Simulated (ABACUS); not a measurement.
CdO, 2 atoms in the cell. The typed cell holds 2 atoms: a = 3.321 Å, b = 3.321 Å, c = 3.321 Å, α = 60.00°, β = 60.00°, γ = 60.00°.  The cell isn't the ideal one: all atoms moved at random, sigma 0.4 Å a component.

```yaml
Program: ABACUS 3.10.1
Task: single point
Functional: PBE
Potentials_or_basis: PseudoDojo NC SR 0.4.1 PBE standard
Cutoff: 1401 eV
Density_cutoff: 5606 eV
Basis: plane waves
k_mesh: 10 × 10 × 10
Occupations: fermi-dirac, width 0.05 eV
Spin: no spin polarisation
Radial_cutoff_of_the_potentials_pseudo_rcut: 7 bohr
SCF_threshold_on_the_density: 1e-08
Max_SCF_steps: 100
Eigensolver: dav
Mixing: broyden
Mixing_share: 0.7
Symmetry_key: 1
Bands: 17
```

Potentials or basis: PseudoDojo NC SR 0.4.1 PBE standard, plane waves.

The run is started by

```console
$ OMP_NUM_THREADS=1 mpirun -np 4 abacus > log
```

Hardware: 4 MPI ranks on Intel(R) Xeon(R) Platinum 8259CL CPU @ 2.50GHz (Skylake/Cascade Lake) (shared host).

**Question.** Estimate the wall time of this run.

**Answer.** Wall time 5 min on 4 MPI ranks on Intel(R) Xeon(R) Platinum 8259CL CPU @ 2.50GHz (Skylake/Cascade Lake), with other jobs on the host, peak memory 0.72 GiB a rank. Counts: scf iterations 8, k points 504, bands 17, ranks 4.
